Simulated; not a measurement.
CaSiO3 from CaO and SiO2, a reaction energy

Computed with an electronic-structure code, Python API.

At the Python prompt:
```pycon
>>> from collections import Counter
>>> import warnings
>>> import dft as az
>>> import numpy as np
>>> from pymatgen.analysis.reaction_calculator import ComputedReaction
>>> from pymatgen.entries.computed_entries import ComputedEntry
>>> config = {
...     'cutoff': 470,
...     'kspacing': 0.3,
...     'filling': 'fixed',
... }
>>> PHASES = {
...     'CaSiO3 I4/mcm': (
...         [(-2.53929, 2.53929, 3.64267), (2.53929, -2.53929, 3.64267), (2.53929, 2.53929, -3.64267)],
...         [
...             ('Ca', (0.25, 0.75, 0.5)),
...             ('Ca', (0.75, 0.25, 0.5)),
...             ('Si', (0.0, 0.0, 0.0)),
...             ('Si', (0.5, 0.5, 0.0)),
...             ('O', (0.75, 0.75, 0.0)),
...             ('O', (0.77796, 0.27796, 0.05592)),
...             ('O', (0.22204, 0.72204, 0.94408)),
...             ('O', (0.72204, 0.77796, 0.5)),
...             ('O', (0.27796, 0.22204, 0.5)),
...             ('O', (0.25, 0.25, 0.0)),
...         ],
...     ),
...     'CaO Fm-3m': (
...         [(0.0, 2.4065, 2.4065), (2.4065, 0.0, 2.4065), (2.4065, 2.4065, 0.0)],
...         [
...             ('Ca', (0.0, 0.0, 0.0)),
...             ('O', (0.5, 0.5, 0.5)),
...         ],
...     ),
...     'SiO2 P3_221': (
...         [(4.91636, 0.0, 0.0), (-2.45818, 4.25769, 0.0), (0.0, 0.0, 5.4084)],
...         [
...             ('Si', (0.46973, 0.0, 2 / 3)),
...             ('Si', (0.0, 0.46973, 1 / 3)),
...             ('Si', (0.53027, 0.53027, 0.0)),
...             ('O', (0.41354, 0.26758, 0.78558)),
...             ('O', (0.73242, 0.14596, 0.45225)),
...             ('O', (0.85404, 0.58646, 0.11891)),
...             ('O', (0.26758, 0.41354, 0.21442)),
...             ('O', (0.14596, 0.73242, 0.54775)),
...             ('O', (0.58646, 0.85404, 0.88109)),
...         ],
...     ),
... }
>>> def build(vectors, sites):
...     crystal = az.Crystal(lattice=az.Lattice.of(vectors))
...     for symbol, position in sites:
...         crystal = crystal.atom(symbol, position)
...     return crystal
...
>>> def run_phase(name, crystal):
...     calc = (
...         crystal.calculation()
...         .functional(az.Functional.PBESOL)
...         .basis(config['cutoff'])
...         .kpoints(spacing=config['kspacing'])
...         .occupations(config['filling'])
...         .stress()
...     )
...     return calc.run()
...
>>> def counts(outcome):
...     return Counter(site.symbol for site in outcome.lattice.sites)
...
>>> def volume_per_atom(outcome):
...     return abs(np.linalg.det(outcome.lattice.cell_ang)) / len(outcome.lattice.sites)
...
>>> warnings.simplefilter('ignore', az.DeckWarning)
>>> phases = {name: build(*cell) for name, cell in PHASES.items()}
>>> done = {name: run_phase(name, crystal) for name, crystal in phases.items()}
>>> entry = {name: ComputedEntry(dict(counts(o)), o.report['energy_sigma0_ev']) for name, o in done.items()}
>>> reaction = ComputedReaction([entry['CaO Fm-3m'], entry['SiO2 P3_221']], [entry['CaSiO3 I4/mcm']])
>>> reaction.normalize_to(entry['CaSiO3 I4/mcm'].composition.reduced_composition)
>>> print(reaction)
CaO + SiO2 -> CaSiO3
>>> print('energy per formula unit of the product:', round(reaction.calculated_reaction_energy, 4), 'eV')
energy per formula unit of the product: -0.1375 eV
>>> for name, o in done.items():
...     print(f'  {name:18s} {volume_per_atom(o):7.3f} A^3/atom')
...
  CaSiO3 I4/mcm        9.395 A^3/atom
  CaO Fm-3m           13.937 A^3/atom
  SiO2 P3_221         12.579 A^3/atom
```

Reading the output:
- The cells come from databases of deposited and of computed structures, and not all need be stable phases.
- The reactants and the product are the structures named, not necessarily the lowest of each compound, so sign and change of volume hang on that choice. A semilocal functional's error on such energies is often 0.05 to 0.1 eV an atom, and 0.1 to 0.3 eV against gases such as O2 or F2.
- It ran for 17 s on 1 thread of Arm Neoverse V1, on a shared host, peak memory 0.59 GiB.
